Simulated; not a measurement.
A 2-atom cell of TlCl (Fm-3m) from a materials database at its r2SCAN+rVV10 geometry, run at 4 levels of theory. No magnetic order and no zero-point or thermal motion.

The LDA input:
```yaml
crystal:
  lattice:
    - [0.0, 3.1799773875, 3.1799773875]
    - [3.1799773875, 0.0, 3.1799773875]
    - [3.1799773875, 3.1799773875, 0.0]
  atoms:
    - { symbol: Tl, position: [0.0, 0.0, 0.0] }
    - { symbol: Cl, position: [0.5, 0.5, 0.5] }
kpoints:
  mp_grid: { grid: [8, 8, 8] }
  band_path:
    path:
      - [0.0, 0.0, 0.0]
      - [0.5, 0.0, 0.5]
      - [0.625, 0.25, 0.625]
      - [0.375, 0.375, 0.75]
      - [0.5, 0.5, 0.5]
      - [0.5, 0.25, 0.75]
      - [0.0, 0.0, 0.5]
    npoints: 1
hamiltonian:
  xc: lda
scf:
  occupations: { method: fixed }
  n_extra_bands: 4
output:
  forces: true
  stress: true
  eigenvalues: true
```

Main results, then, where recorded, the levels near the gap in eV from the Fermi energy (columns number the bands from 0), one row a point of the path (Γ, X, U, K, L, W, L):
```
Crystal: 2 atoms, lattice volume = 64.313 Å³
Symmetry: 48 space group operations
Space group: Fm-3m (ITA 225)
```
```
Basis set: ecut = 420 eV, 1243 PW (Γ)
Bands: 14, of which v1, the nominal top of the filled ones, is band 10 counted from 1 (9 counted from 0)
k-points: 29 of 512
Free energy (F): -12192.373831 eV
Fermi energy:    3.836838 eV
--- Stress (GPa, compression-positive) ---
       -1.883775       0.000000       0.000000
        0.000000      -1.883775       0.000000
        0.000000       0.000000      -1.883775
  P = ⅓ Tr σ = -1.8838 GPa (-18.838 kbar)
```
```tsv
band_6	band_7	band_8	band_9	band_10	band_11	band_12
-4.245	-2.002	-2.002	-2.002	6.833	6.833	6.833
-3.733	-3.364	-2.509	-2.509	4.842	6.088	6.131
-4.500	-3.125	-2.246	-1.473	4.131	4.789	5.415
-4.500	-3.125	-2.246	-1.473	4.131	4.789	5.415
-5.338	-1.805	-1.805	0.000	2.037	4.517	4.517
-4.404	-2.943	-2.943	-1.003	4.162	4.842	4.842
-5.338	-1.805	-1.805	0.000	2.037	4.517	4.517
```

With LDA the gap is 2.04 eV and direct, at L.

Question: In the first input these blocks are replaced (the band path and keys that only write files left aside):
```yaml
hamiltonian:
  xc: pbe
scf:
  occupations: { method: fixed }
  n_extra_bands: 8
magnetization:
  noncollinear: true
  spin_orbit: true
```
What comes out?

Answer:
```
Basis set: ecut = 420 eV, 1243 PW (Γ)
Bands: 28, of which v1, the nominal top of the filled ones, is band 20 counted from 1 (19 counted from 0)
k-points: 29 of 512
Free energy (F): -12561.342989 eV
Fermi energy:    4.178437 eV
--- Stress (GPa, compression-positive) ---
        1.580282       0.000000       0.000000
        0.000000       1.580282       0.000000
        0.000000       0.000000       1.580282
  P = ⅓ Tr σ = 1.5803 GPa (15.803 kbar)
```
```tsv
band_12	band_13	band_14	band_15	band_16	band_17	band_18	band_19	band_20	band_21	band_22	band_23	band_24	band_25
-4.071	-4.071	-2.178	-2.178	-2.002	-2.002	-2.002	-2.002	5.401	5.401	7.603	7.603	7.603	7.603
-3.568	-3.568	-3.351	-3.351	-2.620	-2.620	-2.465	-2.465	4.619	4.619	5.912	5.912	6.392	6.392
-4.380	-4.380	-3.122	-3.122	-2.290	-2.290	-1.455	-1.455	3.910	3.910	4.971	4.971	5.705	5.705
-4.380	-4.380	-3.122	-3.122	-2.290	-2.290	-1.455	-1.455	3.910	3.910	4.971	4.971	5.705	5.705
-5.217	-5.217	-1.889	-1.889	-1.833	-1.833	0.000	0.000	2.062	2.062	4.210	4.210	5.113	5.113
-4.278	-4.278	-2.979	-2.979	-2.922	-2.922	-1.020	-1.020	3.835	3.835	5.062	5.062	5.250	5.250
-5.217	-5.217	-1.889	-1.889	-1.833	-1.833	0.000	0.000	2.062	2.062	4.210	4.210	5.113	5.113
```
The PBE+SOC gap is direct at L: 2.06 eV. The mean pressure is +1.58 GPa (compression positive), so PBE+SOC would enlarge the cell's volume.

r2SCAN. Against the first input these blocks differ (the band path and keys that only write files left aside):
```yaml
hamiltonian:
  xc: r2scan
```

```
Basis set: ecut = 500 eV, 1639 PW (Γ)
Bands: 14, of which v1, the nominal top of the filled ones, is band 10 counted from 1 (9 counted from 0)
k-points: 29 of 512
Free energy (F): -12544.438240 eV
Fermi energy:    3.908537 eV
--- Stress (GPa, compression-positive) ---
        0.860128       0.000000       0.000000
        0.000000       0.860128       0.000000
        0.000000       0.000000       0.860128
  P = ⅓ Tr σ = 0.8601 GPa (8.601 kbar)
```
```tsv
band_6	band_7	band_8	band_9	band_10	band_11	band_12
-4.051	-2.166	-2.166	-2.166	7.467	7.467	7.467
-3.555	-3.447	-2.642	-2.642	5.336	6.605	6.740
-4.446	-3.219	-2.392	-1.479	4.668	5.284	6.011
-4.446	-3.219	-2.392	-1.479	4.668	5.284	6.011
-5.323	-1.983	-1.983	0.000	2.582	5.110	5.110
-4.337	-3.047	-3.047	-1.068	4.783	5.344	5.344
-5.323	-1.983	-1.983	0.000	2.582	5.110	5.110
```

r2SCAN gives a direct gap of 2.58 eV at L. The mean pressure is +0.86 GPa (compression positive), so r2SCAN would enlarge the cell's volume.

Question: In the first input these blocks are replaced (the band path and keys that only write files left aside):
```yaml
kpoints:
  mp_grid: { grid: [4, 4, 4] }
hamiltonian:
  xc: hse06
scf:
  occupations: { method: fixed }
  n_extra_bands: 8
magnetization:
  noncollinear: true
  spin_orbit: true
output:
  eigenvalues: true
```
What comes out?

Answer:
```
Basis set: ecut = 420 eV, 1243 PW (Γ)
Bands: 28, of which v1, the nominal top of the filled ones, is band 20 counted from 1 (19 counted from 0)
k-points: 8 of 64
Exchange kernel: α = 0.2500, screened, ω = 0.2079 Å⁻¹, Wigner–Seitz truncation, v(0) = 1038.9421 eV·Å³, q-mesh 4×4×4
hybrid outer 1: dexx = +4.298e-3 eV, tail = 1.52e-5 eV
hybrid outer 2: dexx = +1.194e-7 eV, tail = 5.71e-8 eV, Δε = 4.18e-3 eV
Free energy (F): -12538.797351 eV
Fermi energy:    3.680170 eV
```
```tsv
band_12	band_13	band_14	band_15	band_16	band_17	band_18	band_19	band_20	band_21	band_22	band_23	band_24	band_25
-4.198	-4.198	-2.622	-2.622	-2.427	-2.427	-2.427	-2.427	6.479	6.479	8.671	8.671	8.671	8.671
-3.828	-3.828	-3.653	-3.653	-3.077	-3.077	-2.912	-2.912	5.537	5.537	6.885	6.885	7.172	7.172
-4.733	-4.733	-3.591	-3.591	-2.730	-2.730	-1.609	-1.609	4.770	4.770	5.827	5.827	6.632	6.632
-4.733	-4.733	-3.591	-3.591	-2.730	-2.730	-1.609	-1.609	4.770	4.770	5.827	5.827	6.632	6.632
-5.695	-5.695	-2.329	-2.329	-2.257	-2.257	0.000	0.000	2.802	2.802	5.084	5.084	5.993	5.993
-4.598	-4.598	-3.432	-3.432	-3.395	-3.395	-1.197	-1.197	4.719	4.719	5.928	5.928	6.103	6.103
-5.695	-5.695	-2.329	-2.329	-2.257	-2.257	0.000	0.000	2.802	2.802	5.084	5.084	5.993	5.993
```
HSE06+SOC gives a direct gap of 2.80 eV at L.

The hybrids run on coarser meshes, which limits their stresses and small splittings of levels.

Totals of different functionals, or with and without spin-orbit coupling, can't be compared.

Only the levels marked +SOC include spin-orbit coupling.

The meshes of the hybrids are coarse, so their gaps aren't converged to the digits shown.

Cost: 7 timed runs behind this (inputs of 2 atoms) took 0.94 to 62 s of wall time each (median 2.1 s), on 2 threads of Intel Xeon Platinum 8488C (Sapphire Rapids). Among them: LDA single point, 0.94 s; PBE band structure, 1.2 s; r2SCAN single point, 2.1 s; r2SCAN+rVV10 relaxation, 12 s. Launch command: `dft run input.yaml --threads 2 --pin off --max-ram 2211MiB --backend cpu --events-out ev --progress --plain --runs-dir out`. The times give a sense of scale, and aren't a controlled comparison. The hosts were shared with other jobs. The program was a development build.
